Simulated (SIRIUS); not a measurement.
# GeSe (Fm-3m) in SIRIUS: notebook, part 2 of 4

SIRIUS 7.12.0. The steps go on from the part before.

### Step 3. Equation of state, PBEsol, 21.27 Å³/atom (volume scaled by 0.96)

The input, sirius.json:

```json
{
  "control": {
    "processing_unit": "cpu",
    "std_evp_solver_name": "lapack",
    "gen_evp_solver_name": "lapack",
    "verbosity": 2,
    "print_forces": false,
    "ortho_rf": true,
    "use_second_variation": true,
    "rmt_max": 3.0,
    "num_bands_to_print": 24,
    "save_wf": true
  },
  "parameters": {
    "electronic_structure_method": "full_potential_lapwlo",
    "xc_functionals": ["XC_GGA_X_PBE_SOL", "XC_GGA_C_PBE_SOL"],
    "core_relativity": "dirac",
    "valence_relativity": "iora",
    "num_fv_states": 29,
    "smearing": "fermi_dirac",
    "smearing_width": 0.0018374661,
    "pw_cutoff": 20,
    "gk_cutoff": 3.5,
    "lmax_apw": 10,
    "lmax_rho": 8,
    "lmax_pot": 8,
    "num_mag_dims": 0,
    "auto_rmt": 0,
    "ngridk": [8, 8, 8],
    "shiftk": [0, 0, 0],
    "num_dft_iter": 80,
    "energy_tol": 1e-07,
    "density_tol": 1e-05,
    "use_symmetry": true
  },
  "settings": {"tol_ne": 1e-10},
  "iterative_solver": {"type": "exact"},
  "mixer": {"type": "anderson", "beta": 0.5, "max_history": 8},
  "unit_cell": {
    "lattice_vectors": [[0.0, 5.2354804191, 5.2354804191], [5.2354804191, 0.0, 5.2354804191], [5.2354804191, 5.2354804191, 0.0]],
    "atom_types": ["Ge", "Se"],
    "atom_files": {"Ge": "Ge.json", "Se": "Se.json"},
    "atoms": {"Ge": [[0.0, 0.0, 0.0]], "Se": [[0.5, 0.5, 0.5]]}
  }
}
```

The input, Ge.json:

```json
{
  "name": "germanium",
  "symbol": "Ge",
  "number": 32,
  "mass": 72.64,
  "rmin": 1e-06,
  "rmt": 2.4,
  "nrmt": 800,
  "rinf": 16.93,
  "core": "1s2s2p",
  "valence": [
    {"basis": [{"enu": 0.0, "dme": 0, "n": 0, "auto": 0}, {"enu": 0.0, "dme": 1, "n": 0, "auto": 0}]},
    {"l": 0, "n": 1, "basis": [{"enu": 0.0053, "dme": 0, "n": 0, "auto": 0}]},
    {"l": 1, "n": 2, "basis": [{"enu": 0.1, "dme": 0, "n": 0, "auto": 0}]},
    {"l": 2, "n": 3, "basis": [{"enu": 0.1, "dme": 0, "n": 0, "auto": 0}]},
    {"l": 3, "n": 4, "basis": [{"enu": 0.1, "dme": 0, "n": 0, "auto": 0}]}
  ],
  "lo": [
    {
      "l": 0,
      "basis": [{"enu": 0.0053, "dme": 0, "n": 0, "auto": 0}, {"enu": 0.0053, "dme": 1, "n": 0, "auto": 0}]
    },
    {
      "l": 0,
      "basis": [{"enu": 0.0053, "dme": 1, "n": 0, "auto": 0}, {"enu": 0.0053, "dme": 2, "n": 0, "auto": 0}]
    },
    {
      "l": 0,
      "basis": [{"enu": -5.9005, "dme": 0, "n": 3, "auto": 1}, {"enu": -5.9005, "dme": 1, "n": 3, "auto": 1}]
    },
    {
      "l": 0,
      "basis": [{"enu": 0.0053, "dme": 0, "n": 0, "auto": 0}, {"enu": 2.0886, "dme": 0, "n": 0, "auto": 0}]
    },
    {"l": 1, "basis": [{"enu": 0.1, "dme": 0, "n": 0, "auto": 0}, {"enu": 0.1, "dme": 1, "n": 0, "auto": 0}]},
    {
      "l": 1,
      "basis": [{"enu": -3.9866, "dme": 0, "n": 3, "auto": 1}, {"enu": -3.9866, "dme": 1, "n": 3, "auto": 1}]
    },
    {"l": 1, "basis": [{"enu": -3.9866, "dme": 1, "n": 3, "auto": 1}, {"enu": 0.1, "dme": 0, "n": 0, "auto": 0}]},
    {"l": 1, "basis": [{"enu": 0.1, "dme": 0, "n": 0, "auto": 0}, {"enu": 3.2944, "dme": 0, "n": 0, "auto": 0}]},
    {"l": 2, "basis": [{"enu": 0.1, "dme": 0, "n": 0, "auto": 0}, {"enu": 0.1, "dme": 1, "n": 0, "auto": 0}]},
    {
      "l": 2,
      "basis": [{"enu": -0.8392, "dme": 0, "n": 3, "auto": 1}, {"enu": -0.8392, "dme": 1, "n": 3, "auto": 1}]
    },
    {"l": 2, "basis": [{"enu": -0.8392, "dme": 1, "n": 3, "auto": 1}, {"enu": 0.1, "dme": 0, "n": 0, "auto": 0}]},
    {"l": 2, "basis": [{"enu": 0.1, "dme": 0, "n": 0, "auto": 0}, {"enu": 3.7111, "dme": 0, "n": 0, "auto": 0}]},
    {"l": 3, "basis": [{"enu": 0.1, "dme": 0, "n": 0, "auto": 0}, {"enu": 0.1, "dme": 1, "n": 0, "auto": 0}]},
    {"l": 3, "basis": [{"enu": 0.1, "dme": 0, "n": 0, "auto": 0}, {"enu": 3.1208, "dme": 0, "n": 0, "auto": 0}]}
  ],
  "free_atom": [... radial grid and density of the free atom, the start of the SCF ...]
}
```

The input, Se.json:

```json
{
  "name": "selenium",
  "symbol": "Se",
  "number": 34,
  "mass": 78.96,
  "rmin": 1e-06,
  "rmt": 2.4,
  "nrmt": 800,
  "rinf": 13.6,
  "core": "1s2s2p3s",
  "valence": [
    {"basis": [{"enu": 0.0, "dme": 0, "n": 0, "auto": 0}, {"enu": 0.0, "dme": 1, "n": 0, "auto": 0}]},
    {"l": 0, "n": 1, "basis": [{"enu": -0.0483, "dme": 0, "n": 0, "auto": 0}]},
    {"l": 1, "n": 2, "basis": [{"enu": 0.1, "dme": 0, "n": 0, "auto": 0}]},
    {"l": 2, "n": 3, "basis": [{"enu": 0.1, "dme": 0, "n": 0, "auto": 0}]},
    {"l": 3, "n": 4, "basis": [{"enu": 0.1, "dme": 0, "n": 0, "auto": 0}]}
  ],
  "lo": [
    {
      "l": 0,
      "basis": [{"enu": -0.0483, "dme": 0, "n": 0, "auto": 0}, {"enu": -0.0483, "dme": 1, "n": 0, "auto": 0}]
    },
    {
      "l": 0,
      "basis": [{"enu": -0.0483, "dme": 1, "n": 0, "auto": 0}, {"enu": -0.0483, "dme": 2, "n": 0, "auto": 0}]
    },
    {
      "l": 0,
      "basis": [{"enu": -0.0483, "dme": 0, "n": 0, "auto": 0}, {"enu": 2.035, "dme": 0, "n": 0, "auto": 0}]
    },
    {"l": 1, "basis": [{"enu": 0.1, "dme": 0, "n": 0, "auto": 0}, {"enu": 0.1, "dme": 1, "n": 0, "auto": 0}]},
    {
      "l": 1,
      "basis": [{"enu": -5.2606, "dme": 0, "n": 3, "auto": 1}, {"enu": -5.2606, "dme": 1, "n": 3, "auto": 1}]
    },
    {"l": 1, "basis": [{"enu": -5.2606, "dme": 1, "n": 3, "auto": 1}, {"enu": 0.1, "dme": 0, "n": 0, "auto": 0}]},
    {"l": 1, "basis": [{"enu": 0.1, "dme": 0, "n": 0, "auto": 0}, {"enu": 3.2944, "dme": 0, "n": 0, "auto": 0}]},
    {"l": 2, "basis": [{"enu": 0.1, "dme": 0, "n": 0, "auto": 0}, {"enu": 0.1, "dme": 1, "n": 0, "auto": 0}]},
    {
      "l": 2,
      "basis": [{"enu": -1.6195, "dme": 0, "n": 3, "auto": 1}, {"enu": -1.6195, "dme": 1, "n": 3, "auto": 1}]
    },
    {"l": 2, "basis": [{"enu": -1.6195, "dme": 1, "n": 3, "auto": 1}, {"enu": 0.1, "dme": 0, "n": 0, "auto": 0}]},
    {"l": 2, "basis": [{"enu": 0.1, "dme": 0, "n": 0, "auto": 0}, {"enu": 3.7111, "dme": 0, "n": 0, "auto": 0}]},
    {"l": 3, "basis": [{"enu": 0.1, "dme": 0, "n": 0, "auto": 0}, {"enu": 0.1, "dme": 1, "n": 0, "auto": 0}]},
    {"l": 3, "basis": [{"enu": 0.1, "dme": 0, "n": 0, "auto": 0}, {"enu": 3.1208, "dme": 0, "n": 0, "auto": 0}]}
  ],
  "free_atom": [... radial grid and density of the free atom, the start of the SCF ...]
}
```

The input, sirius_start.json:

```json
{
  "control": {
    "processing_unit": "cpu",
    "std_evp_solver_name": "lapack",
    "gen_evp_solver_name": "lapack",
    "verbosity": 1,
    "print_forces": false,
    "ortho_rf": true,
    "use_second_variation": true,
    "rmt_max": 3.0,
    "num_bands_to_print": 24,
    "save_wf": false
  },
  "parameters": {
    "electronic_structure_method": "full_potential_lapwlo",
    "xc_functionals": ["XC_LDA_X", "XC_LDA_C_PW"],
    "core_relativity": "dirac",
    "valence_relativity": "iora",
    "num_fv_states": 29,
    "smearing": "fermi_dirac",
    "smearing_width": 0.0055123983,
    "pw_cutoff": 20,
    "gk_cutoff": 2.8,
    "lmax_apw": 10,
    "lmax_rho": 8,
    "lmax_pot": 8,
    "num_mag_dims": 0,
    "auto_rmt": 0,
    "ngridk": [3, 3, 3],
    "shiftk": [0, 0, 0],
    "num_dft_iter": 30,
    "energy_tol": 0.01,
    "density_tol": 0.05,
    "use_symmetry": true
  },
  "settings": {"tol_ne": 1e-10},
  "iterative_solver": {"type": "exact"},
  "mixer": {"type": "anderson", "beta": 0.5, "max_history": 8},
  "unit_cell": {
    "lattice_vectors": [[0.0, 5.2354804191, 5.2354804191], [5.2354804191, 0.0, 5.2354804191], [5.2354804191, 5.2354804191, 0.0]],
    "atom_types": ["Ge", "Se"],
    "atom_files": {"Ge": "Ge.json", "Se": "Se.json"},
    "atoms": {"Ge": [[0.0, 0.0, 0.0]], "Se": [[0.5, 0.5, 0.5]]}
  }
}
```

Potentials or basis: all-electron FP-LAPW, apw+lo standard.

On the command line:

```bash
$ OMP_NUM_THREADS=1 sirius.scf --input=sirius_start.json --output=start.json
$ OMP_NUM_THREADS=1 sirius.scf --input=sirius.json --output=output.json --task=1
```

Wall time 38 s (1 thread of Arm Neoverse V2, shared host); peak memory 0.43 GiB.

It converged, with:

* Free energy: -123162.7418 eV
* Band gap on the k mesh: 0.34 eV, direct
* All electrons inside the program's atomic spheres: Se 32.47; Ge 30.30 (radii Ge 2.4, Se 2.4 bohr)

### Step 4. Equation of state, PBEsol, 21.71 Å³/atom (volume scaled by 0.98)

sirius.json, as its differences from that of step 3:

```diff
@@ -39,3 +39,3 @@
   "unit_cell": {
-    "lattice_vectors": [[0.0, 5.2354804191, 5.2354804191], [5.2354804191, 0.0, 5.2354804191], [5.2354804191, 5.2354804191, 0.0]],
+    "lattice_vectors": [[0.0, 5.2715883215, 5.2715883215], [5.2715883215, 0.0, 5.2715883215], [5.2715883215, 5.2715883215, 0.0]],
     "atom_types": ["Ge", "Se"],
```

The input, Ge.json:

```json
{
  "name": "germanium",
  "symbol": "Ge",
  "number": 32,
  "mass": 72.64,
  "rmin": 1e-06,
  "rmt": 2.4,
  "nrmt": 800,
  "rinf": 16.93,
  "core": "1s2s2p",
  "valence": [
    {"basis": [{"enu": -0.01, "dme": 0, "n": 0, "auto": 0}, {"enu": -0.01, "dme": 1, "n": 0, "auto": 0}]},
    {"l": 0, "n": 1, "basis": [{"enu": -0.0047, "dme": 0, "n": 0, "auto": 0}]},
    {"l": 1, "n": 2, "basis": [{"enu": 0.09, "dme": 0, "n": 0, "auto": 0}]},
    {"l": 2, "n": 3, "basis": [{"enu": 0.09, "dme": 0, "n": 0, "auto": 0}]},
    {"l": 3, "n": 4, "basis": [{"enu": 0.09, "dme": 0, "n": 0, "auto": 0}]}
  ],
  "lo": [
    {
      "l": 0,
      "basis": [{"enu": -0.0047, "dme": 0, "n": 0, "auto": 0}, {"enu": -0.0047, "dme": 1, "n": 0, "auto": 0}]
    },
    {
      "l": 0,
      "basis": [{"enu": -0.0047, "dme": 1, "n": 0, "auto": 0}, {"enu": -0.0047, "dme": 2, "n": 0, "auto": 0}]
    },
    {
      "l": 0,
      "basis": [{"enu": -5.9105, "dme": 0, "n": 3, "auto": 1}, {"enu": -5.9105, "dme": 1, "n": 3, "auto": 1}]
    },
    {
      "l": 0,
      "basis": [{"enu": -0.0047, "dme": 0, "n": 0, "auto": 0}, {"enu": 2.0786, "dme": 0, "n": 0, "auto": 0}]
    },
    {"l": 1, "basis": [{"enu": 0.09, "dme": 0, "n": 0, "auto": 0}, {"enu": 0.09, "dme": 1, "n": 0, "auto": 0}]},
    {
      "l": 1,
      "basis": [{"enu": -3.9966, "dme": 0, "n": 3, "auto": 1}, {"enu": -3.9966, "dme": 1, "n": 3, "auto": 1}]
    },
    {
      "l": 1,
      "basis": [{"enu": -3.9966, "dme": 1, "n": 3, "auto": 1}, {"enu": 0.09, "dme": 0, "n": 0, "auto": 0}]
    },
    {"l": 1, "basis": [{"enu": 0.09, "dme": 0, "n": 0, "auto": 0}, {"enu": 3.2844, "dme": 0, "n": 0, "auto": 0}]},
    {"l": 2, "basis": [{"enu": 0.09, "dme": 0, "n": 0, "auto": 0}, {"enu": 0.09, "dme": 1, "n": 0, "auto": 0}]},
    {
      "l": 2,
      "basis": [{"enu": -0.8492, "dme": 0, "n": 3, "auto": 1}, {"enu": -0.8492, "dme": 1, "n": 3, "auto": 1}]
    },
    {
      "l": 2,
      "basis": [{"enu": -0.8492, "dme": 1, "n": 3, "auto": 1}, {"enu": 0.09, "dme": 0, "n": 0, "auto": 0}]
    },
    {"l": 2, "basis": [{"enu": 0.09, "dme": 0, "n": 0, "auto": 0}, {"enu": 3.7011, "dme": 0, "n": 0, "auto": 0}]},
    {"l": 3, "basis": [{"enu": 0.09, "dme": 0, "n": 0, "auto": 0}, {"enu": 0.09, "dme": 1, "n": 0, "auto": 0}]},
    {"l": 3, "basis": [{"enu": 0.09, "dme": 0, "n": 0, "auto": 0}, {"enu": 3.1108, "dme": 0, "n": 0, "auto": 0}]}
  ],
  "free_atom": [... radial grid and density of the free atom, the start of the SCF ...]
}
```

The input, Se.json:

```json
{
  "name": "selenium",
  "symbol": "Se",
  "number": 34,
  "mass": 78.96,
  "rmin": 1e-06,
  "rmt": 2.4,
  "nrmt": 800,
  "rinf": 13.6,
  "core": "1s2s2p3s",
  "valence": [
    {"basis": [{"enu": -0.01, "dme": 0, "n": 0, "auto": 0}, {"enu": -0.01, "dme": 1, "n": 0, "auto": 0}]},
    {"l": 0, "n": 1, "basis": [{"enu": -0.0583, "dme": 0, "n": 0, "auto": 0}]},
    {"l": 1, "n": 2, "basis": [{"enu": 0.09, "dme": 0, "n": 0, "auto": 0}]},
    {"l": 2, "n": 3, "basis": [{"enu": 0.09, "dme": 0, "n": 0, "auto": 0}]},
    {"l": 3, "n": 4, "basis": [{"enu": 0.09, "dme": 0, "n": 0, "auto": 0}]}
  ],
  "lo": [
    {
      "l": 0,
      "basis": [{"enu": -0.0583, "dme": 0, "n": 0, "auto": 0}, {"enu": -0.0583, "dme": 1, "n": 0, "auto": 0}]
    },
    {
      "l": 0,
      "basis": [{"enu": -0.0583, "dme": 1, "n": 0, "auto": 0}, {"enu": -0.0583, "dme": 2, "n": 0, "auto": 0}]
    },
    {
      "l": 0,
      "basis": [{"enu": -0.0583, "dme": 0, "n": 0, "auto": 0}, {"enu": 2.025, "dme": 0, "n": 0, "auto": 0}]
    },
    {"l": 1, "basis": [{"enu": 0.09, "dme": 0, "n": 0, "auto": 0}, {"enu": 0.09, "dme": 1, "n": 0, "auto": 0}]},
    {
      "l": 1,
      "basis": [{"enu": -5.2706, "dme": 0, "n": 3, "auto": 1}, {"enu": -5.2706, "dme": 1, "n": 3, "auto": 1}]
    },
    {
      "l": 1,
      "basis": [{"enu": -5.2706, "dme": 1, "n": 3, "auto": 1}, {"enu": 0.09, "dme": 0, "n": 0, "auto": 0}]
    },
    {"l": 1, "basis": [{"enu": 0.09, "dme": 0, "n": 0, "auto": 0}, {"enu": 3.2844, "dme": 0, "n": 0, "auto": 0}]},
    {"l": 2, "basis": [{"enu": 0.09, "dme": 0, "n": 0, "auto": 0}, {"enu": 0.09, "dme": 1, "n": 0, "auto": 0}]},
    {
      "l": 2,
      "basis": [{"enu": -1.6295, "dme": 0, "n": 3, "auto": 1}, {"enu": -1.6295, "dme": 1, "n": 3, "auto": 1}]
    },
    {
      "l": 2,
      "basis": [{"enu": -1.6295, "dme": 1, "n": 3, "auto": 1}, {"enu": 0.09, "dme": 0, "n": 0, "auto": 0}]
    },
    {"l": 2, "basis": [{"enu": 0.09, "dme": 0, "n": 0, "auto": 0}, {"enu": 3.7011, "dme": 0, "n": 0, "auto": 0}]},
    {"l": 3, "basis": [{"enu": 0.09, "dme": 0, "n": 0, "auto": 0}, {"enu": 0.09, "dme": 1, "n": 0, "auto": 0}]},
    {"l": 3, "basis": [{"enu": 0.09, "dme": 0, "n": 0, "auto": 0}, {"enu": 3.1108, "dme": 0, "n": 0, "auto": 0}]}
  ],
  "free_atom": [... radial grid and density of the free atom, the start of the SCF ...]
}
```

sirius_start.json, as its differences from that of step 3:

```diff
@@ -39,3 +39,3 @@
   "unit_cell": {
-    "lattice_vectors": [[0.0, 5.2354804191, 5.2354804191], [5.2354804191, 0.0, 5.2354804191], [5.2354804191, 5.2354804191, 0.0]],
+    "lattice_vectors": [[0.0, 5.2715883215, 5.2715883215], [5.2715883215, 0.0, 5.2715883215], [5.2715883215, 5.2715883215, 0.0]],
     "atom_types": ["Ge", "Se"],
```

On the command line:

```bash
$ OMP_NUM_THREADS=1 sirius.scf --input=sirius_start.json --output=start.json
$ OMP_NUM_THREADS=1 sirius.scf --input=sirius.json --output=output.json --task=1
```

Run time: 38 s. Hardware: 1 thread of Arm Neoverse V2, shared host; peak memory 0.44 GiB.

It converged, with:

```
Free energy                                       : -123162.7422 eV
Band gap on the k mesh                            : 0.27 eV, direct
All electrons inside the program's atomic spheres : Se 32.46; Ge 30.28 (radii Ge 2.4, Se 2.4 bohr)
```

(Part 2 of 4 ends here.)
